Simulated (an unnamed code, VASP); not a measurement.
# B26P26S (V_B-S_P): VASP beside the unnamed code, part 2 of 3

One calculation is typed for both programs; each brings its own data sets. How far apart do they land? Of the first pair: The cell is taken from a series of runs on this material, whose earlier steps may have relaxed, scaled, displaced or heated it; both programs get it as it stands.

VASP 6.6.1 and the unnamed code.

So far. Step 3 (VASP: single point, r2SCAN, pair 1): The run ends at a pressure of 5.24 GPa, with forces up to 0.046 eV/Å.

### Step 5. The unnamed code: relaxation, r2SCAN

Level of this step: the unnamed code beside VASP: Kohn-Sham DFT, plane waves, r2SCAN (unnamed code).

The two programs are compared at the cell with which this relaxation starts, whose forces are those of its first step.

The structure compared here is the start of the unnamed-code relaxation; VASP solves that cell, so the two are compared at the walk's first step.

File input.yaml:

```yaml
crystal:
  lattice:
    - [0.0, 6.80455623, 6.80455623]
    - [6.80455623, 0.0, 6.80455623]
    - [6.80455623, 6.80455623, 0.0]
  atoms:
    - { symbol: B, position: [0.0, 0.0, 0.0] }
    - { symbol: P, position: [0.25, 0.25, 0.25] }
    - { symbol: B, position: [0.0, 0.0, 0.33333333] }
    - { symbol: P, position: [0.25, 0.25, 0.58333333] }
    - { symbol: B, position: [0.0, 0.0, 0.66666667] }
    - { symbol: P, position: [0.25, 0.25, 0.91666667] }
    - { symbol: B, position: [0.0, 0.33333333, 0.0] }
    - { symbol: P, position: [0.25, 0.58333333, 0.25] }
    - { symbol: B, position: [0.0, 0.33333333, 0.33333333] }
    - { symbol: P, position: [0.25, 0.58333333, 0.58333333] }
    - { symbol: B, position: [0.0, 0.33333333, 0.66666667] }
    - { symbol: P, position: [0.25, 0.58333333, 0.91666667] }
    - { symbol: B, position: [0.0, 0.66666667, 0.0] }
    - { symbol: P, position: [0.25, 0.91666667, 0.25] }
    - { symbol: B, position: [0.0, 0.66666667, 0.33333333] }
    - { symbol: P, position: [0.25, 0.91666667, 0.58333333] }
    - { symbol: B, position: [0.0, 0.66666667, 0.66666667] }
    - { symbol: P, position: [0.25, 0.91666667, 0.91666667] }
    - { symbol: B, position: [0.33333333, 0.0, 0.0] }
    - { symbol: P, position: [0.58333333, 0.25, 0.25] }
    - { symbol: B, position: [0.33333333, 0.0, 0.33333333] }
    - { symbol: S, position: [0.58333333, 0.25, 0.58333333] }
    - { symbol: B, position: [0.33333333, 0.0, 0.66666667] }
    - { symbol: P, position: [0.58333333, 0.25, 0.91666667] }
    - { symbol: B, position: [0.33333333, 0.33333333, 0.0] }
    - { symbol: P, position: [0.58333333, 0.58333333, 0.25] }
    - { symbol: B, position: [0.33333333, 0.33333333, 0.33333333] }
    - { symbol: P, position: [0.58333333, 0.58333333, 0.58333333] }
    - { symbol: B, position: [0.33333333, 0.33333333, 0.66666667] }
    - { symbol: P, position: [0.58333333, 0.58333333, 0.91666667] }
    - { symbol: B, position: [0.33333333, 0.66666667, 0.0] }
    - { symbol: P, position: [0.58333333, 0.91666667, 0.25] }
    - { symbol: B, position: [0.33333333, 0.66666667, 0.33333333] }
    - { symbol: P, position: [0.58333333, 0.91666667, 0.58333333] }
    - { symbol: B, position: [0.33333333, 0.66666667, 0.66666667] }
    - { symbol: P, position: [0.58333333, 0.91666667, 0.91666667] }
    - { symbol: B, position: [0.66666667, 0.0, 0.0] }
    - { symbol: P, position: [0.91666667, 0.25, 0.25] }
    - { symbol: B, position: [0.66666667, 0.0, 0.33333333] }
    - { symbol: P, position: [0.91666667, 0.25, 0.58333333] }
    - { symbol: B, position: [0.66666667, 0.0, 0.66666667] }
    - { symbol: P, position: [0.91666667, 0.25, 0.91666667] }
    - { symbol: B, position: [0.66666667, 0.33333333, 0.0] }
    - { symbol: P, position: [0.91666667, 0.58333333, 0.25] }
    - { symbol: B, position: [0.66666667, 0.33333333, 0.33333333] }
    - { symbol: P, position: [0.91666667, 0.58333333, 0.58333333] }
    - { symbol: P, position: [0.91666667, 0.58333333, 0.91666667] }
    - { symbol: B, position: [0.66666667, 0.66666667, 0.0] }
    - { symbol: P, position: [0.91666667, 0.91666667, 0.25] }
    - { symbol: B, position: [0.66666667, 0.66666667, 0.33333333] }
    - { symbol: P, position: [0.91666667, 0.91666667, 0.58333333] }
    - { symbol: B, position: [0.66666667, 0.66666667, 0.66666667] }
    - { symbol: P, position: [0.91666667, 0.91666667, 0.91666667] }
  host:
    repeats: [3, 3, 3]
    atoms:
      - { symbol: B, position: [0.0, 0.0, 0.0] }
      - { symbol: P, position: [0.75, 0.75, 0.75] }
total_charge: -2
basis:
  ecutwfc: 500
  xc_grid: 2
hamiltonian:
  xc: r2scan
  pseudopotentials: { kind: paw, paw: { folder: soft_1 } }
kpoints:
  mp_grid: { grid: [2, 2, 2], shift: [0.5, 0.5, 0.5] }
scf:
  occupations: { method: fixed }
  max_iter: 60
output:
  forces: true
  charged_corrections:
    epsilon: 9.31
    static_epsilon: 9.42
    defect_position: [0.625, 0.291667, 0.625]
relax:
  f_tol: 0.02
  max_steps: 80
  random_displacement: { amplitude: 0.05, seed: 4094 }
checkpoint:
  write: "../qm2.relax.run"
  compress: false
  write_wavefunctions: true
  write_every: 100000
```

Command:

```console
> dft run input.yaml --threads 4 --pin off --max-ram 7536MiB --backend cpu --events-out ev --progress --plain --runs-dir out
```

Numbers of over 12 decimals in the logs are rounded to 6 here.

The log of the run:

```text
[...]
Crystal: 53 atoms, lattice volume = 630.129 Å³
Basis set: ecut = 500 eV, 16049 PW (Γ), exchange–correlation on 144×144×144 points (8 copies of the dense FFT grid, shifted against one another)
Bands: 161, of which v1, the nominal top of the filled ones, is band 108 counted from 1 (107 counted from 0)
Symmetry: 1 space group operations
k-points: 4 of 8 (time reversal used)
[...]
- { symbol: P, position: [0.248555, 0.914654, 0.585317] }
[...]
- { symbol: S, position: [0.584956, 0.251041, 0.585837] }
[...]
- { symbol: B, position: [0.664183, 0.330281, 0.337123] }
[...]
- { symbol: P, position: [0.916829, 0.582921, 0.917708] }
    - { symbol: B, position: [0.666113, 0.666079, 0.00086039] }
    - { symbol: P, position: [0.916405, 0.916091, 0.250866] }
    - { symbol: B, position: [0.664608, 0.667481, 0.338126] }
    - { symbol: P, position: [0.916671, 0.918116, 0.584569] }
    - { symbol: B, position: [0.665014, 0.666527, 0.665892] }
    - { symbol: P, position: [0.915535, 0.917402, 0.916414] }
```

Run time: 1.7 min. Hardware: 4 threads of Arm Neoverse V2, shared host; peak memory 3 GiB.

### Step 6. VASP: single point, r2SCAN, start cell, pair 2

The same cell, functional and mesh now go to VASP, with its own data sets.

File INCAR:

```
SYSTEM = B26P26S
PREC = Accurate
ENCUT = 460
EDIFF = 1E-06
NELM = 120
ISMEAR = 0
SIGMA = 0.01
LREAL = Auto
ALGO = Normal
METAGGA = R2SCAN
LASPH = .TRUE.
NELECT = 216
NBANDS = 152
LORBIT = 11
LWAVE = .FALSE.
LCHARG = .FALSE.
ISIF = 2
ISYM = 0
GGA_COMPAT = .FALSE.
EFERMI = MIDGAP
LMIXTAU = .TRUE.
KPAR = 4
```

File POSCAR:

```
B26P26S
1.0
    0.0000000000      6.8045562257      6.8045562257
    6.8045562257      0.0000000000      6.8045562257
    6.8045562257      6.8045562257      0.0000000000
B P S
26 26 1
Direct
    0.0001709149      0.0037936346      0.0019998365
    0.0052979943      0.9949106894      0.3332029929
    0.9939786668      0.0022046258      0.6669027854
    0.9992487387      0.3385513946      0.0006148821
    0.9943029349      0.3342057769      0.3378830189
    0.9978769372      0.3284404487      0.6694914920
    0.9953514235      0.6695950991      0.9975187948
    0.0055008731      0.6659474696      0.3333698664
    0.0015191292      0.6618553585      0.6717125773
    0.3314826015      0.9963966791      0.9993571954
    0.3356485602      0.9956618038      0.3380709077
    0.3373754913      0.9984784460      0.6613961808
    0.3317279519      0.3379098392      0.9949048110
    0.3343428909      0.3320779379      0.3283883513
    0.3300229913      0.3334282097      0.6726250542
    0.3352156150      0.6700641965      0.9938268568
    0.3327787184      0.6677526571      0.3381845081
    0.3311380530      0.6695345514      0.6618179571
    0.6711924846      0.9944096281      0.9996127595
    0.6631259777      0.0040489047      0.3366100483
    0.6688043054      0.0015771051      0.6603351271
    0.6720317752      0.3290543756      0.0012331443
    0.6671179353      0.3275038704      0.3343876404
    0.6627775347      0.6673037667      0.0056986817
    0.6614754660      0.6714577481      0.3321173233
    0.6687352340      0.6603806848      0.6679666314
    0.2549013400      0.2455245345      0.2520063680
    0.2497742606      0.2528524922      0.5866219438
    0.2512634834      0.2523086654      0.9193909628
    0.2493451364      0.5862715903      0.2442581037
    0.2530885105      0.5784813689      0.5873261778
    0.2437496943      0.5858531207      0.9176319943
    0.2533963190      0.9125937525      0.2467576789
    0.2519611776      0.9214455421      0.5784475680
    0.2511955877      0.9162463052      0.9213822756
    0.5811986658      0.2552945324      0.2512847191
    0.5868150497      0.2456188096      0.9204534127
    0.5864987176      0.5780698064      0.2537012617
    0.5775710230      0.5828244148      0.5858109431
    0.5879328302      0.5777671415      0.9163170666
    0.5788785292      0.9173609994      0.2555268033
    0.5809939501      0.9229746646      0.5820031268
    0.5825926583      0.9111927794      0.9183297621
    0.9129100846      0.2474719797      0.2505209662
    0.9176712328      0.2458581345      0.5809708038
    0.9208195644      0.2442555319      0.9185763616
    0.9224725745      0.5789520094      0.2490955242
    0.9123381884      0.5866737474      0.5872632053
    0.9173762833      0.5823484102      0.9219269107
    0.9169559032      0.9106245572      0.2522227671
    0.9156344357      0.9180720671      0.5881907456
    0.9186449921      0.9197799669      0.9178239246
    0.5794767314      0.2534897123      0.5871824506
```

File KPOINTS:

```
Points of the shifted mesh
8
Reciprocal
 0.2500000000  0.2500000000  0.2500000000 1
 0.2500000000  0.2500000000  0.7500000000 1
 0.2500000000  0.7500000000  0.2500000000 1
 0.2500000000  0.7500000000  0.7500000000 1
 0.7500000000  0.2500000000  0.2500000000 1
 0.7500000000  0.2500000000  0.7500000000 1
 0.7500000000  0.7500000000  0.2500000000 1
 0.7500000000  0.7500000000  0.7500000000 1
```

Potentials, in the order of the species: B, P and S (PBE family, release 64).

Command:

```console
> mpirun -np 8 vasp_std
```

The log of the run:

```text
[banner, memory and clock lines left out]
running    8 mpi-ranks, on    1 nodes
[...]
[... a notice as in an earlier step ...]

 [... a notice as in an earlier step ...]

 LDA part: xc-table for (None), standard interpolation
 POSCAR, INCAR and KPOINTS ok, starting setup
[...]
entering main loop
       N       E                     dE             d eps       ncg     rms          rms(c)
DAV:   1     0.533726377670E+03    0.53373E+03   -0.91321E+04  2432   0.119E+03
DAV:   2    -0.426215748478E+03   -0.95994E+03   -0.90689E+03  2968   0.216E+02
DAV:   3    -0.487946243701E+03   -0.61730E+02   -0.60761E+02  3016   0.515E+01
DAV:   4    -0.489257497944E+03   -0.13113E+01   -0.13005E+01  3096   0.792E+00
DAV:   5    -0.489290804104E+03   -0.33306E-01   -0.33199E-01  3024   0.115E+00BRMIX: very serious problems
 the old and the new charge density differ
 old charge density:   214.00000 new  216.00000
BRMIX: very serious problems
 the old and the new charge density differ
 old charge density:   214.00000 new  216.00000
BRMIX: very serious problems
 the old and the new charge density differ
 old charge density:   214.00000 new  216.00000
BRMIX: very serious problems
 the old and the new charge density differ
 old charge density:   214.00000 new  216.00000
    0.418E+01
DAV:   6    -0.458758809196E+03    0.30532E+02   -0.26128E+01  2776   0.113E+01    0.260E+01
DAV:   7    -0.429942845580E+03    0.28816E+02   -0.75904E+00  3008   0.653E+00    0.585E+00
DAV:   8    -0.435630048517E+03   -0.56872E+01   -0.10538E+01  2624   0.775E+00    0.321E+00
DAV:   9    -0.437646790962E+03   -0.20167E+01   -0.13926E+00  2680   0.335E+00    0.257E+00
[...]
DAV:  19    -0.437652807234E+03   -0.18203E-04   -0.62141E-06  2656   0.991E-03    0.477E-03
DAV:  20    -0.437652808579E+03   -0.13456E-05   -0.31429E-07  1464   0.196E-03    0.372E-03
DAV:  21    -0.437652807723E+03    0.85576E-06   -0.38969E-07  1408   0.239E-03
   1 F= -.43765281E+03 E0= -.43765281E+03  d E =-.756780E-97
```

OUTCAR, selected parts (step 6):

```text
  Total       23.5848422     24.3560834     23.1544924     -1.7277348     -0.6826805      0.6047145
  in kB       59.9672511     61.9282230     58.8730357     -4.3929700     -1.7357959      1.5375581
  external PRESSURE =      60.2561699 kB  Pullay stress =       0.0000000 kB

 POSITION                                       TOTAL-FORCE (eV/Angst)
 -----------------------------------------------------------------------------------
      0.03942      0.01477      0.02698        -0.737595      0.659193     -0.664455
      9.03722      2.30335      6.80598         0.358820     -0.365474     -0.394375
      4.55298     11.30156      6.77859        -0.017203      1.131301      1.380602
      2.30788      6.80363      9.10314        -0.764392      0.314160     -0.782574
      4.57327      9.06493      9.03991        -1.252007      0.869175      0.301633
      6.79048     11.34570      9.02500        -0.325922     -0.192957      0.548246
     11.34397     13.56060     11.32922         0.622779      1.276124      0.614151
      6.79991      2.30587      4.56891        -0.073537     -0.453446     -0.994741
      9.07434      4.58104      4.51397         0.356737     -0.408135      0.174497
     13.58022      9.05577      9.03563         0.745252      0.716575      1.163894
      9.07546      4.58436      9.05898        -0.334867     -1.285370      0.395354
     11.29471      6.79620      9.08989         1.551442      0.188381     -0.023223
      9.06921      9.02715      4.55659         0.372311      2.056971      0.076932
      4.49418      4.50959      4.53470         1.321261      0.509181      0.360270
[...]
-----------------------------------------------------------------------------------
    total drift:                               -0.001083     -0.001788      0.015981

  FREE ENERGIE OF THE ION-ELECTRON SYSTEM (eV)
  ---------------------------------------------------
  free  energy   TOTEN  =      -437.6528077234 eV

  energy  without entropy=     -437.6528077234  energy(sigma->0) =     -437.65280772

[... 2 parts as in an earlier step ...]
```

The run ends at a pressure of 6.03 GPa, with forces up to 2.3 eV/Å.

### Step 7. Side by side

Forces on 10 of the 53 atoms, those with the largest forces and the largest differences (eV/Å; atoms numbered as in POSCAR):

| atom | unnamed code x, y, z | VASP x, y, z |
| --- | --- | --- |
| B3 | -0.024, 1.138, 1.371 | -0.017, 1.131, 1.381 |
| B13 | 0.374, 2.051, 0.077 | 0.372, 2.057, 0.077 |
| P27 | -0.240, -2.120, -0.495 | -0.234, -2.114, -0.494 |
| P34 | 0.195, 0.116, -2.338 | 0.190, 0.119, -2.332 |
| P35 | -1.262, -1.563, -0.087 | -1.263, -1.556, -0.092 |
| P37 | -0.265, -0.689, 0.207 | -0.249, -0.671, 0.194 |
| P39 | -0.655, 0.483, 0.301 | -0.637, 0.460, 0.314 |
| P41 | -1.595, 0.058, 0.741 | -1.594, 0.062, 0.732 |
| P42 | -1.063, 1.196, -0.601 | -1.053, 1.194, -0.594 |
| P45 | 1.425, -0.205, -0.049 | 1.404, -0.192, -0.040 |

The forces differ by 6.4 meV/Å r.m.s., which is 0.8 % of the r.m.s. force of 0.763 eV/Å (both taken over all components). The cell carries a charge of -2 e against a uniform background, so its pressure also hangs on how the neutralising background is counted, and in a defect's cell a gap may be the spacing between its levels.

### Step 8. The unnamed code: relaxation, r2SCAN

This run makes the geometry at which the two programs are then compared.

The structure compared here is the end of the unnamed-code relaxation.

This is the run of step 5 again, met here at its other cell.

(Part 2 of 3 ends here.)

[Lines on the potential files, build, host, timing and source positions are cut from VASP's logs without a mark.]

[Logs are printed without paths, hosts, clocks, repeated set-up lines and the standing remarks that a program may print on its own settings, such as how far it seeks lower states.]

[Hosts, paths, dates, database ids (printed as entryN), source tags and the programs' standing remarks are cut or masked in the printed files.]

[VASP runs that did not converge can be left out without a line of their own.]
